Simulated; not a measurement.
Crystal: CdO2.

```xyz
3
Lattice="3.4762 0.0000 0.0000 -1.7381 3.0105 0.0000 0.0000 0.0000 4.1481" Properties=species:S:1:pos:R:3 pbc="T T T"
Cd    0.0000    0.0000    0.0000
O     0.0000    2.0070    1.0130
O     1.7381    1.0035    3.1350
```

The cell comes from a database or a generator and needn't be the stable form of this composition.

* Program: an electronic-structure code
* Task: relaxation of cell and atoms
* Functional: PBEsol
* Potentials or basis: built-in PAW
* Cutoff: 420 eV (not typed: the program's choice for these potentials)
* k mesh: 9 × 9 × 7
* Occupations: fermi-dirac, width 0.05 eV
* Spin: no spin polarisation

At the start: volume 14.47 Å³/atom.

How do energy, volume and symmetry change on relaxing?

It ends after 9 steps and the volume is 11.68 Å³/atom (-19.3 %); space group P-3m1 (No. 164, to 0.05 Å).

The path:
| step | energy change (eV) | largest force (eV/Å) | volume (Å³) |
| --- | --- | --- | --- |
| 1 | 0.0000 | 0.3162 | 43.41 |
| 2 | -0.2285 | 0.0675 | 38.74 |
| 3 | -0.3100 | 0.1065 | 35.88 |
| 4 | -0.3231 | 0.0501 | 34.56 |
| 5 | -0.3245 | 0.0153 | 35.27 |
| 6 | -0.3245 | 0.0031 | 35.28 |
| 7 | -0.3126 | 0.0041 | 35.28 |
| 8 | -0.3142 | 0.0002 | 35.04 |
| 9 | -0.3130 | 0.0001 | 35.04 |

Final structure:
```
Cd O
1.0
     3.35367    0.00000    0.00000
    -1.67684    2.90437    0.00000
     0.00000    0.00000    3.59758
Cd O
1 2
Direct
  0.00000 0.00000 0.00000
  0.33333 0.66667 0.28145
  0.66667 0.33333 0.71855
```

Caveat: the volume moved by over 15 %; the plane-wave basis is chosen anew once the cell has moved, so the energies of steps on either side of that aren't comparable; the pressure holds a Pulay correction of +0.8 GPa for the finite cutoff; the PAW data sets come from PBE, with cores solved anew for the run's functional, which leaves a small shift of forces and pressure.

The PBEsol cell relaxation behind this (3 atoms in its input) needed 17 s on 2 threads of Arm Neoverse V1, with a peak memory of 0.37 GiB. Launch command: `dft run input.yaml --threads 2 --pin off --max-ram 5632MiB --backend cpu --events-out ev --progress --plain --runs-dir out`. The host was shared, so the time is rough. The program was a development build.
